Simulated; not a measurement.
Input

```yaml
crystal:
  lattice:
    - [0.0, 2.5422164298, 2.5422164298]
    - [2.5422164298, 0.0, 2.5422164298]
    - [2.5422164298, 2.5422164298, 0.0]
  atoms:
    - { symbol: Th, position: [0.0, 0.0, 0.0] }
hamiltonian:
  xc: pbe
  pseudopotentials:
    kind: paw
    paw:
      Th: "pseudopotentials/Th.paw"
basis:
  ecutwfc: 420
  fft_grid_basis: typed
kpoints:
  mp_grid: { grid: [11, 11, 11], shift: [0, 0, 0] }
magnetization:
  spin_polarized: false
scf:
  occupations: { method: methfessel_paxton, width: 0.1 }
  lower_state_search: "off"
output:
  stress: true
```

Output

```
Engine: dft, x86_64-unknown-linux-gnu
Pseudopotentials: kind: paw
Pseudopotential: Th, paw, valence charge 12, recommended cutoff 420 eV (normal) 
Functional definition: PBE
  parameter kappa = 0.804
  parameter beta = 0.06672455060314922
  exchange = pbe_x(kappa = kappa, mu = beta*pi^2/3)
  correlation = pbe_c(beta = beta)
Crystal: 1 atoms, lattice volume = 32.860 Å³
Basis set: ecut = 420 eV, 645 PW (Γ)
Bands: 10, of which v1, the nominal top of the filled ones, is band 6 counted from 1 (5 counted from 0)
Symmetry: 48 space group operations
Space group: Fm-3m (ITA 225), of the structure as read, at distance tolerance 3.2e-5 Å
k-points: 56 of 1331
Non-local potential: Th, projectors of the file, l = 0: 3, l = 1: 2, l = 2: 2, l = 3: 3
PAW form: soft (Blöchl's): semilocal exchange-correlation on the pseudo side does not see the compensation charge
PAW one-centre angular grid: Th, 590 points (default); XC on 64 Gauss nodes
Initial density: superposition of atomic densities (neutral atoms: chi_scale 0, normalization atom), corrected by the library's trained network
Initial wavefunctions: pseudopotential atomic-orbital guess
Functional: x = pbe(κ = 0.804, μ = 0.2195149727645171), c = pbe(β = 0.06672455060314922)
SCF iter   1: F=—  HF=-13233.659362 eV  |F-HF|=—  |Δ(HF+E_count)|=         —  Δρ=4.70e-3  dr2=2.71e-3  ethr=1.77e-3  ⟨swp⟩=4.2  Hψ=2813  notcnv=0
SCF iter   2: F=—  HF=-13233.660512 eV  |F-HF|=—  |Δ(HF+E_count)|=   1.15e-3  S|Δr|=    0.00e0  Δρ=2.31e-3  dr2=5.75e-4  ethr=2.25e-5  ⟨swp⟩=2.2  Hψ=1294  notcnv=0
SCF iter   3: F=—  HF=-13233.660968 eV  |F-HF|=—  |Δ(HF+E_count)|=   4.56e-4  S|Δr|=    0.00e0  Δρ=3.77e-4  dr2=3.43e-5  ethr=4.79e-6  ⟨swp⟩=2.0  Hψ=748  notcnv=0
SCF iter   4: F=—  HF=-13233.660967 eV  |F-HF|=—  |Δ(HF+E_count)|=   7.38e-7  S|Δr|=    0.00e0  Δρ=2.84e-5  dr2=8.86e-8  ethr=8.33e-10  ⟨swp⟩=4.1  Hψ=2623  notcnv=0
SCF iter   5: F=-13233.660967 eV  HF=-13233.660967 eV  |F-HF|=1.98e-9  |Δ(HF+E_count)|=   4.75e-8  S|Δr|=    0.00e0  Δρ=4.19e-6  dr2=5.53e-9  ethr=7.38e-10  ⟨swp⟩=2.6  Hψ=2059  notcnv=0
SCF 1 converged in 5 iterations: F = -13233.660967 eV  dr2 = 5.53e-9
SCF converged after 5 iterations
Stability not checked: this state was not tested for a lower state beside it, because cold or Methfessel-Paxton smearing, or corrected tetrahedra, fill the levels in a way that the test cannot read (fill_not_monotonic; see scf.lower_state_search)
Free energy (F): -13233.660967 eV
Harris-Foulkes:  -13233.660967 eV  (|F-HF|=1.98e-9)
Internal energy: -13233.661003 eV  (E = F + TS)
E sigma→0 (E₀):  -13233.660976 eV
Entropy (-TS):   0.000036 eV (0.036 meV/atom)
Fermi energy:    15.364053 eV
--- Per-component energies (eV) ---
  E_band       = -4.355934
  E_kinetic    = 224.839190
  E_local      = -326.319942  (includes V_loc(G=0)·N_el)
  E_nonlocal   = 158.998961
  E_hartree    = 80.818152
  E_xc         = -388.089878
  E_vxc        = -176.769915  (∫ρ·V_xc dr)
  E_paw        = -12049.001253  (= ΣΔE_a)
  E_vpaw       = -46.739338  (= ΣTr[D̂ρ^β])
  E_aug_tail   = -0.000001  (compensation charges beyond the density's cutoff)
  E_ewald      = -934.906232
  E_smearing   = 0.000036  (= −TS)
  E_closure    = -0.000000  (closes the sum)
  Σ components = -13233.660967   (vs F -13233.660967, Δ=0.00e0)
--- Stress (GPa, compression-positive) ---
       -1.096444       0.000000       0.000000
       -0.000000      -1.096444       0.000000
        0.000000       0.000000      -1.096444
  P = ⅓ Tr σ = -1.0964 GPa (-10.964 kbar)
```

Command:

```sh
dft run input.yaml --threads 1 --pin off --max-ram 3584MiB --backend cpu --events-out ev --progress --plain --runs-dir out
```

On 1 thread of Intel(R) Xeon(R) Platinum 8259CL CPU @ 2.50GHz (Skylake/Cascade Lake) (shared host) this took about 1.7 s of wall time and 1.7 s of CPU time.
